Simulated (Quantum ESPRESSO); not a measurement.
# TiPbO3 (P4mm) in Quantum ESPRESSO: notebook

Aim: see how the results for TiPbO3 move with the level of theory and the settings. Levels: vdW-DF-cx, PBEsol, PBEsol+U, RPBE. Tasks: phonons, Wannier functions, Hubbard U by linear response.

Everything below comes from runs of Quantum ESPRESSO 7.5. Logs are shortened: lines on timing, memory, paths and dates and some standing lists are left out, and cuts for length are marked.

## 1. The crystal as given

Symmetry: P4mm, No. 99, tetragonal system. Conventional cell: a = 3.880 Å, b = 3.880 Å, c = 4.286 Å, α = 90.00°, β = 90.00°, γ = 90.00°. Pb (site symmetry 4mm) has 8 O at 2.51 to 2.80 Å as nearest neighbours. Ti (site symmetry 4mm) has 5 O at 1.77 to 1.98 Å as nearest neighbours. O (site symmetry 4mm) is surrounded by 1 Ti at 1.77 Å. Around O (site symmetry 2mm) lie 2 Ti at 1.98 Å.

The cell is a database's computed one.

## 2. Phonons, vdW-DF-cx

pw.in reads:

```
&CONTROL
  calculation = 'scf'
  prefix = 'pwscf'
  outdir = './tmp'
  pseudo_dir = './pseudo'
  tprnfor = .true.
  tstress = .true.
  disk_io = 'low'
/
&SYSTEM
  ibrav = 0
  nat = 5
  ntyp = 3
  ecutwfc = 84
  nbnd = 31
  input_dft = 'vdw-df-cx'
  occupations = 'smearing'
  smearing = 'fd'
  degauss = 0.00367493
/
&ELECTRONS
  conv_thr = 1d-09
  electron_maxstep = 120
  mixing_beta = 0.5
/
ATOMIC_SPECIES
Pb   207.2000 Pb.upf
Ti    47.8670 Ti.upf
O     15.9990 O.upf
CELL_PARAMETERS angstrom
   3.8795519000    0.0000000000    0.0000000000
   0.0000000000    3.8795519000    0.0000000000
   0.0000000000    0.0000000000    4.2858876200
ATOMIC_POSITIONS crystal
Pb     0.0000000000    0.0000000000    0.1235879500
Ti     0.5000000000    0.5000000000    0.5825144400
O      0.5000000000    0.5000000000    0.9957823200
O      0.5000000000    0.0000000000    0.4941576500
O      0.0000000000    0.5000000000    0.4941576500
K_POINTS automatic
4 4 4 1 1 1
```

relax.in reads:

```
&CONTROL
  calculation = 'vc-relax'
  prefix = 'pwscf'
  outdir = './tmp'
  pseudo_dir = './pseudo'
  tprnfor = .true.
  tstress = .true.
  disk_io = 'low'
  nstep = 40
  forc_conv_thr = 0.0001
  etot_conv_thr = 1d-06
/
&SYSTEM
  ibrav = 0
  nat = 5
  ntyp = 3
  ecutwfc = 84
  nbnd = 31
  input_dft = 'vdw-df-cx'
  occupations = 'smearing'
  smearing = 'fd'
  degauss = 0.00367493
/
&ELECTRONS
  conv_thr = 1d-09
  electron_maxstep = 120
  mixing_beta = 0.5
/
&IONS
  ion_dynamics = 'bfgs'
/
&CELL
  cell_dynamics = 'bfgs'
  press = 0
  press_conv_thr = 0.2
/
ATOMIC_SPECIES
Pb   207.2000 Pb.upf
Ti    47.8670 Ti.upf
O     15.9990 O.upf
CELL_PARAMETERS angstrom
   3.8795519000    0.0000000000    0.0000000000
   0.0000000000    3.8795519000    0.0000000000
   0.0000000000    0.0000000000    4.2858876200
ATOMIC_POSITIONS crystal
Pb     0.0000000000    0.0000000000    0.1235879500
Ti     0.5000000000    0.5000000000    0.5825144400
O      0.5000000000    0.5000000000    0.9957823200
O      0.5000000000    0.0000000000    0.4941576500
O      0.0000000000    0.5000000000    0.4941576500
K_POINTS automatic
4 4 4 1 1 1
```

scf2.in reads:

```
&CONTROL
  calculation = 'scf'
  prefix = 'pwscf'
  outdir = './tmp'
  pseudo_dir = './pseudo'
  tprnfor = .true.
  tstress = .true.
  disk_io = 'low'
/
&SYSTEM
  ibrav = 0
  nat = 5
  ntyp = 3
  ecutwfc = 84
  nbnd = 31
  input_dft = 'vdw-df-cx'
  occupations = 'fixed'
/
&ELECTRONS
  conv_thr = 1d-13
  electron_maxstep = 120
  mixing_beta = 0.5
  startingpot = 'file'
  startingwfc = 'file'
/
ATOMIC_SPECIES
Pb   207.2000 Pb.upf
Ti    47.8670 Ti.upf
O     15.9990 O.upf
CELL_PARAMETERS angstrom
   3.9012938275    0.0000000000    0.0000000000
   0.0000000000    3.9012938275    0.0000000000
   0.0000000000    0.0000000000    4.0807591375
ATOMIC_POSITIONS crystal
Pb     0.0000000000    0.0000000000    0.0995033419
Ti     0.5000000000    0.5000000000    0.5710355951
O      0.5000000000    0.5000000000    1.0114641462
O      0.5000000000    0.0000000000    0.5040984634
O      0.0000000000    0.5000000000    0.5040984634
K_POINTS automatic
4 4 4 1 1 1
```

ph.in reads:

```
phonons of TiPbO3
&INPUTPH
  prefix = 'pwscf'
  outdir = './tmp'
  tr2_ph = 1d-16
  fildyn = 'dyn'
  niter_ph = 60
  alpha_mix(1) = 0.7
  epsil = .true.
/
0.0000000000 0.0000000000 0.0000000000
```

dynmat.in reads:

```
&INPUT
  fildyn = 'dyn'
  asr = 'crystal'
  lperm = .true.
  filout = 'dynmat.disp'
  fileig = 'dynmat.eig'
/
```

dynmat_lo.in reads:

```
&INPUT
  fildyn = 'dyn'
  asr = 'crystal'
  filout = 'dynmat_lo.disp'
  fileig = 'dynmat_lo.eig'
  q(1) = 0
  q(2) = 0
  q(3) = 1
/
```

Potentials or basis: PseudoDojo 0.4.1 SR PBE standard.

The run is started by

```sh
$ OMP_NUM_THREADS=1 pw.x -in pw.in > pw.out
$ OMP_NUM_THREADS=1 pw.x -in relax.in > relax.out
$ OMP_NUM_THREADS=1 pw.x -in scf2.in > scf2.out
$ OMP_NUM_THREADS=1 ph.x -in ph.in > ph.out
$ OMP_NUM_THREADS=1 dynmat.x -in dynmat.in > dynmat.out
$ OMP_NUM_THREADS=1 dynmat.x -in dynmat_lo.in > dynmat_lo.out
```

pw.out:

```text
This program is part of the open-source Quantum ESPRESSO suite
     for quantum simulation of materials; please cite
         "P. Giannozzi et al., J. Phys.:Condens. Matter 21 395502 (2009);
         "P. Giannozzi et al., J. Phys.:Condens. Matter 29 465901 (2017);
         "P. Giannozzi et al., J. Chem. Phys. 152 154105 (2020);
     in publications or presentations arising from this work. More details at

     IMPORTANT: XC functional enforced from input :
     Exchange-correlation= VDW-DF-CX
                           (   1   4  27   0   1   0   0)
     Any further DFT definition will be discarded
     Please, verify this is what you really want

     Message from routine setup:
     using ibrav=0 with symmetry is DISCOURAGED, use correct ibrav instead

     G-vector sticks info
     --------------------
     sticks:   dense  smooth     PW     G-vecs:    dense   smooth      PW
     Sum        1441    1441    405                45239    45239    6709

     Using Slab Decomposition

     bravais-lattice index     =            0
     lattice parameter (alat)  =       7.3313  a.u.
     unit-cell volume          =     435.3119 (a.u.)^3
     number of atoms/cell      =            5
     number of atomic types    =            3
     number of electrons       =        44.00
     number of Kohn-Sham states=           31
     kinetic-energy cutoff     =      84.0000  Ry
     charge density cutoff     =     336.0000  Ry
     scf convergence threshold =      1.0E-09
     mixing beta               =       0.5000
     number of iterations used =            8  plain     mixing
     Exchange-correlation= VDW-DF-CX
                           (   1   4  27   0   1   0   0)

     celldm(1)=   7.331291  celldm(2)=   0.000000  celldm(3)=   0.000000
     celldm(4)=   0.000000  celldm(5)=   0.000000  celldm(6)=   0.000000

     crystal axes: (cart. coord. in units of alat)
               a(1) = (   1.000000   0.000000   0.000000 )
               a(2) = (   0.000000   1.000000   0.000000 )
               a(3) = (   0.000000   0.000000   1.104738 )

     reciprocal axes: (cart. coord. in units 2 pi/alat)
               b(1) = (  1.000000  0.000000  0.000000 )
               b(2) = (  0.000000  1.000000  0.000000 )
               b(3) = (  0.000000  0.000000  0.905192 )

     PseudoPot. # 1 for Pb read from file:
     Pb.upf
     Pseudo is Norm-conserving + core correction, Zval = 14.0
[... 55 lines left out ...]
        k(    6) = (   0.3750000   0.3750000   0.3394471), wk =   0.2500000

     Dense  grid:    45239 G-vectors     FFT dimensions: (  45,  45,  48)

     Initial potential from superposition of free atoms

     starting charge      43.9963, renormalised to      44.0000

     %%%%%%%%%%%%%%%%%%%%%%%%%%%%%%%%%%%%%%%%%%%%%%%%%%%%%%%%%%%%%%%%%%%%%%%%
     %                                                                      %
     % You are using vdW-DF, which was implemented by the Thonhauser group. %
     % Please cite the following two papers that made this development      %
     % possible and the two reviews that describe the various versions:     %
     %                                                                      %
     %   T. Thonhauser et al., PRL 115, 136402 (2015).                      %
     %   T. Thonhauser et al., PRB 76, 125112 (2007).                       %
     %   K. Berland et al., Rep. Prog. Phys. 78, 066501 (2015).             %
     %   D.C. Langreth et al., J. Phys.: Condens. Matter 21, 084203 (2009). %
     %                                                                      %
     % If you are calculating stress with vdW-DF, please also cite:         %
     %                                                                      %
     %   R. Sabatini et al., J. Phys.: Condens. Matter 24, 424209 (2012).   %
     %                                                                      %
     %%%%%%%%%%%%%%%%%%%%%%%%%%%%%%%%%%%%%%%%%%%%%%%%%%%%%%%%%%%%%%%%%%%%%%%%

     %%%%%%%%%%%%%%%%%%%%%%%%%%%%%%%%%%%%%%%%%%%%%%%%%%%%%%%%%%%%%%%%%%%%%%%%
     %                                                                      %
     %  vdW-DF NEWS:                                                        %
     %                                                                      %
     %  * vdW-DF3 is now available. DOI: 10.1021/acs.jctc.0c00471           %
     %    use with input_dft = 'vdW-DF3-opt1' or 'vdW-DF3-opt2'             %
     %                                                                      %
     %  * Unscreened and range-separated hybrid vdW-DF-cx functionals       %
     %    DOI: 10.1063/1.4986522 and 10.1088/1361-648X/ac2ad2               %
     %    use with input_dft = 'vdW-DF-cx0'    and 'vdW-DF-ahcx'            %
     %  * Unscreened and range-separated hybrid vdW-DF2-b86r functionals    %
     %    DOI: 10.1063/1.4986522 and DOI: 10.1103/PhysRevX.12.041003        %
     %    use with input_dft = 'vdW-DF2-br0' and 'vdW-DF2-ahbr'             %
     %                                                                      %
     %%%%%%%%%%%%%%%%%%%%%%%%%%%%%%%%%%%%%%%%%%%%%%%%%%%%%%%%%%%%%%%%%%%%%%%%

     Starting wfcs are   31 randomized atomic wfcs

     Self-consistent Calculation

     iteration #  1     ecut=    84.00 Ry     beta= 0.50
     Davidson diagonalization with overlap
     ethr =  1.00E-02,  avg # of iterations =  4.3

     total energy              =    -358.11225411 Ry
     estimated scf accuracy    <       1.85536357 Ry
[... 71 lines left out ...]
     iteration # 12     ecut=    84.00 Ry     beta= 0.50
     Davidson diagonalization with overlap
     ethr =  5.70E-11,  avg # of iterations =  1.0

     End of self-consistent calculation

          k = 0.1250 0.1250 0.1131 (  5655 PWs)   bands (ev):

   -46.5081 -22.9201 -22.7917 -22.7915  -7.6818  -6.8226  -6.5619  -5.2612
    -5.2595  -5.2128  -5.1199  -5.0029   3.3837   6.1975   6.2214   6.7530
     7.5021   7.8880   8.1217   8.3424   8.7058   8.8226  12.4127  13.0330
    13.2249  15.0945  15.2179  15.5302  16.6884  16.9736  21.2197
[... 31 lines left out ...]
   -46.5055 -22.9301 -22.8382 -22.8382  -6.9128  -6.7913  -6.5782  -5.2109
    -5.1952  -5.0414  -4.9100  -4.8754   2.9065   5.1435   5.2923   5.5442
     6.3309   6.5775   7.4122   9.0187   9.0990   9.4099  13.2872  13.4314
    13.6937  15.7369  16.0615  16.3285  16.6130  17.0479  21.7594

     the Fermi energy is    10.9316 ev

!    total energy              =    -358.86247548 Ry
     estimated scf accuracy    <          2.2E-10 Ry
     smearing contrib. (-TS)   =      -0.00000000 Ry
     internal energy E=F+TS    =    -358.86247548 Ry

     The total energy is F=E-TS. E is the sum of the following terms:
     one-electron contribution =     -89.02633897 Ry
     hartree contribution      =      72.85151990 Ry
     xc contribution           =     -82.26221203 Ry
     ewald contribution        =    -260.42544438 Ry

     convergence has been achieved in  12 iterations

     Forces acting on atoms (cartesian axes, Ry/au):

     atom    1 type  1   force =     0.00000000    0.00000000   -0.00431146
     atom    2 type  2   force =     0.00000000    0.00000000    0.00391169
     atom    3 type  3   force =     0.00000000    0.00000000   -0.00448350
     atom    4 type  3   force =     0.00000000    0.00000000    0.00244164
     atom    5 type  3   force =     0.00000000    0.00000000    0.00244164

     Total force =     0.008119     Total SCF correction =     0.000019

     Computing stress (Cartesian axis) and pressure

          total   stress  (Ry/bohr**3)                   (kbar)     P=      -15.05
  -0.00009380   0.00000000   0.00000000          -13.80        0.00        0.00
   0.00000000  -0.00009380   0.00000000            0.00      -13.80        0.00
   0.00000000   0.00000000  -0.00011931            0.00        0.00      -17.55

=------------------------------------------------------------------------------=
   JOB DONE.
=------------------------------------------------------------------------------=
```

Run time: 30 min. Hardware: 1 thread of Arm Neoverse V1, shared host; peak memory 0.24 GiB.

What came out:

| Item | Value |
| --- | --- |
| Free energy | -4882.5906 eV |
| Relaxed volume | 12.42 Å³/atom |
| Relaxed cell | a = 3.901 Å, b = 3.901 Å, c = 4.081 Å, α = 90.00°, β = 90.00°, γ = 90.00° |
| Space group after relaxing (to 0.05 Å) | P4mm (No. 99) |
| Pressure after relaxing | 0.0 GPa |
| Electronic dielectric tensor (diagonal) | 7.58, 7.58, 6.88 |
| Born charges (mean of the diagonal) | Pb +3.72; Ti +6.11; O -3.00, -3.40 e |
| Highest phonon frequency at Γ, LO-TO splitting left out | 605 cm⁻¹ |
| Static dielectric tensor (diagonal) | 186.18, 186.18, 36.53 |

The path:
| step | energy change (eV) | largest force (eV/Å) | pressure (GPa) | volume (Å³) |
| --- | --- | --- | --- | --- |
| 1 | 0.0000 | 0.1153 | -1.50 | 64.51 |
| 2 | -0.0030 | 0.1291 | -0.12 | 64.01 |
| 3 | -0.0038 | 0.1308 | 0.04 | 63.89 |
| 4 | -0.0048 | 0.1202 | 0.13 | 63.77 |
| 5 | -0.0061 | 0.0987 | 0.19 | 63.64 |
| 6 | -0.0077 | 0.0643 | 0.22 | 63.45 |
| 7 | -0.0097 | 0.0156 | 0.24 | 63.20 |
| 8 | -0.0120 | 0.0459 | 0.24 | 62.82 |
| 9 | -0.0142 | 0.1037 | 0.22 | 62.32 |
| 10 | -0.0156 | 0.1169 | 0.11 | 62.07 |
| 11 | -0.0168 | 0.0965 | -0.13 | 62.02 |
| 12 | -0.0178 | 0.0477 | -0.29 | 62.13 |
| 13 | -0.0181 | 0.0134 | -0.12 | 62.14 |
| 14 | -0.0181 | 0.0147 | -0.03 | 62.13 |
| 15 | -0.0181 | 0.0087 | 0.01 | 62.12 |
| 16 | -0.0181 | 0.0022 | 0.01 | 62.11 |

Final structure:
```xyz
5
Lattice="3.9013 0.0000 0.0000 0.0000 3.9013 0.0000 0.0000 0.0000 4.0808" Properties=species:S:1:pos:R:3 pbc="T T T"
Pb    0.0000    0.0000    0.4060
Ti    1.9506    1.9506    2.3303
O     1.9506    1.9506    4.1275
O     1.9506    0.0000    2.0571
O     0.0000    1.9506    2.0571
```

Phonon frequencies in cm⁻¹ (negative: imaginary):
| q point | frequencies |
| --- | --- |
| (0.000, 0.000, 0.000) | -9 -5 -5 78 78 129 175 175 266 273 273 323 492 492 605 |

Electronic dielectric tensor:
```
7.58 0.00 0.00
0.00 7.58 0.00
0.00 0.00 6.88
```

Born effective charge tensors (e):
atom 1, Pb
```
3.79 0.00 0.00
0.00 3.79 0.00
0.00 0.00 3.60
```
atom 2, Ti
```
6.43 0.00 0.00
0.00 6.43 0.00
0.00 0.00 5.47
```
atom 3, O
```
-2.24  0.00  0.00
 0.00 -2.24  0.00
 0.00  0.00 -4.52
```
atom 4, O
```
-2.62  0.00  0.00
 0.00 -5.37  0.00
 0.00  0.00 -2.21
```
atom 5, O
```
-5.37  0.00  0.00
 0.00 -2.62  0.00
 0.00  0.00 -2.21
```

Optical modes at Γ, degenerate ones joined, polar ones without the macroscopic field:
```csv
cm⁻¹,components,symmetry,active in,"IR intensity, summed ((D/Å)²/amu)"
79,2,E,IR and Raman,47.20
130,1,A1,IR and Raman,9.28
175,2,E,IR and Raman,84.37
266,1,B1,Raman,0.00
273,2,E,IR and Raman,1.14
323,1,A1,IR and Raman,25.40
492,2,E,IR and Raman,27.65
605,1,A1,IR and Raman,25.24
```

Zone-centre frequencies without and with the macroscopic field along z (cm⁻¹):
```
                                optical modes in rising order
       without  79 79 130 175 175 266 273 273 323 492 492 605
with the field  79 79 175 175 178 266 273 273 437 492 492 750
```

Static dielectric tensor, electrons and zone-centre modes:
```
186.18   0.00   0.00
  0.00 186.18   0.00
  0.00   0.00  36.53
```

Caveat: the potentials were made for another functional, which shifts forces and pressure.

(Continued in part 2 of 4.)
